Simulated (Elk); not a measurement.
Where the states of Sb lie

```
CELL_PARAMETERS angstrom
-1.87134 1.87134 1.87134
1.87134 -1.87134 1.87134
1.87134 1.87134 -1.87134
ATOMIC_POSITIONS crystal
Sb 0.00000 0.00000 0.00000
```

Structure from Materials Project entry mp-7761 (possibly hypothetical), not relaxed further.

Spin–orbit coupling is left out, though it moves levels of the heavy atoms by tenths of an eV or more.

All numbers below come from Elk 11.2.3 with local patches, DFT, PBE, all-electron APW+lo, Dirac cores, scalar-relativistic bands.

Numerical set-up: a Γ-centred 12×12×12 k mesh, Fermi–Dirac smearing of 0.0816 eV, R·Kmax = 8 on the mean sphere radius, lmax = 10, no spin polarisation; no run of a second program bears this one out, and levels, gaps and moments can depend on Elk's basis and start.

States per eV and cell, averaged over 0.6 eV, from -12.5 to 6.4 eV, with energies (bin centres) from the Fermi level; empty bins are left out. The partial columns, the largest 5 alone, are parts inside the muffin-tin spheres by angular momentum, or the part between the spheres (interstitial), summed over atoms of an element.

| E (eV) | total | interstitial | Sb p | Sb s | Sb d | Sb f |
| --- | --- | --- | --- | --- | --- | --- |
| -12.3 | 0.15 | 0.06 | 0.00 | 0.09 | 0.00 | 0.00 |
| -11.7 | 0.21 | 0.08 | 0.01 | 0.12 | 0.00 | 0.00 |
| -11.1 | 0.26 | 0.10 | 0.01 | 0.15 | 0.00 | 0.00 |
| -10.5 | 0.31 | 0.11 | 0.02 | 0.18 | 0.00 | 0.00 |
| -10.0 | 0.37 | 0.13 | 0.02 | 0.22 | 0.00 | 0.00 |
| -9.4 | 0.50 | 0.16 | 0.02 | 0.31 | 0.00 | 0.00 |
| -8.8 | 0.69 | 0.20 | 0.02 | 0.45 | 0.01 | 0.00 |
| -8.2 | 0.55 | 0.14 | 0.02 | 0.38 | 0.00 | 0.00 |
| -7.6 | 0.20 | 0.05 | 0.01 | 0.14 | 0.00 | 0.00 |
| -7.1 | 0.09 | 0.02 | 0.00 | 0.07 | 0.00 | 0.00 |
| -6.5 | 0.05 | 0.01 | 0.00 | 0.04 | 0.00 | 0.00 |
| -5.9 | 0.02 | 0.01 | 0.00 | 0.01 | 0.00 | 0.00 |
| -5.3 | 0.18 | 0.09 | 0.07 | 0.01 | 0.00 | 0.00 |
| -4.8 | 0.45 | 0.23 | 0.19 | 0.02 | 0.01 | 0.00 |
| -4.2 | 0.71 | 0.36 | 0.30 | 0.04 | 0.01 | 0.00 |
| -3.6 | 0.53 | 0.25 | 0.22 | 0.05 | 0.01 | 0.00 |
| -3.0 | 0.49 | 0.23 | 0.21 | 0.05 | 0.01 | 0.00 |
| -2.4 | 0.55 | 0.25 | 0.24 | 0.04 | 0.01 | 0.00 |
| -1.9 | 0.61 | 0.28 | 0.28 | 0.04 | 0.02 | 0.00 |
| -1.3 | 0.61 | 0.27 | 0.28 | 0.03 | 0.02 | 0.00 |
| -0.7 | 0.62 | 0.27 | 0.29 | 0.03 | 0.02 | 0.00 |
| -0.1 | 0.62 | 0.26 | 0.30 | 0.03 | 0.02 | 0.00 |
| 0.5 | 0.64 | 0.27 | 0.32 | 0.03 | 0.03 | 0.00 |
| 1.0 | 0.65 | 0.26 | 0.33 | 0.02 | 0.03 | 0.01 |
| 1.6 | 0.63 | 0.25 | 0.33 | 0.02 | 0.03 | 0.01 |
| 2.2 | 0.64 | 0.25 | 0.34 | 0.02 | 0.03 | 0.01 |
| 2.8 | 0.84 | 0.31 | 0.47 | 0.02 | 0.03 | 0.01 |
| 3.3 | 0.91 | 0.34 | 0.51 | 0.02 | 0.03 | 0.01 |
| 3.9 | 0.48 | 0.20 | 0.25 | 0.01 | 0.03 | 0.01 |
| 4.5 | 0.32 | 0.14 | 0.14 | 0.00 | 0.03 | 0.00 |
| 5.1 | 0.24 | 0.13 | 0.08 | 0.00 | 0.03 | 0.00 |
| 5.7 | 0.18 | 0.12 | 0.03 | 0.00 | 0.03 | 0.00 |
| 6.2 | 0.21 | 0.15 | 0.02 | 0.00 | 0.04 | 0.01 |

(1) Which of the resolved shells contributes most within 0.3 eV of the Fermi level?

Answers

(1) Sb p, with 49 % of all states there; Sb s follows with 4 %.

The Elk run behind this took 30 s of wall time on one thread (processor not recorded).
